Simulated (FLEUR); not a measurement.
The system is LaP.

```xyz
2
Lattice="0.0000 3.0125 3.0125 3.0125 0.0000 3.0125 3.0125 3.0125 0.0000" Properties=species:S:1:pos:R:3 pbc="T T T"
La    0.0000    0.0000    0.0000
P     3.0125    3.0125    3.0125
```

```yaml
Program: FLEUR MaX-R8.1 (later development tree)
Task: single point
Functional: PBEsol
Potentials_or_basis: all-electron
Basis: FLAPW
Kmax: 4.47 1/bohr
k_mesh: 8 × 8 × 8
Occupations: fermi-dirac, width 0.05 eV
Spin: no spin polarisation
Gmax: 13.9 1/bohr
Muffin-tin_radii: La 2.66, P 2.19 bohr
lmax: La 10, P 9
lnonsphr: La 10, P 9
Local_orbitals_a_species: La 5, P 4
Max_iterations: 60
Mixing_factor: 0.05
Mixer: Anderson
Mixer_history: 15
```

On this cell: largest force zero by symmetry; band gap on the k mesh none (metal or under the smearing width).

The same run follows on a disturbed copy (atoms moved at random, drawn with an rms of 0.05 Å):

```
CELL_PARAMETERS angstrom
0.00000 3.01250 3.01250
3.01250 0.00000 3.01250
3.01250 3.01250 0.00000
ATOMIC_POSITIONS crystal
La 0.01133 0.99369 0.99740
P 0.48701 0.49990 0.50433
```

Task: What does the disturbed cell give?

Result: The energy (extrapolated to zero smearing) moves by +3.7 meV/atom; largest force 0.197 eV/Å; band gap on the k mesh none (metal or under the smearing width).

Forces in eV/Å, atoms in the order of the input:
```
La   0.090 -0.121 -0.126
P   -0.090  0.121  0.126
```

Time and hardware: of two timed runs behind this (PBEsol single point; inputs of 2 atoms), the shorter took 77 s of wall time and the longer 28 min, on one thread of Arm Neoverse V2. Launch command: `inpgen -f crystal.txt -profile fastHighL; fleur_MPI`. The hosts were shared with other jobs, which can slow a run.
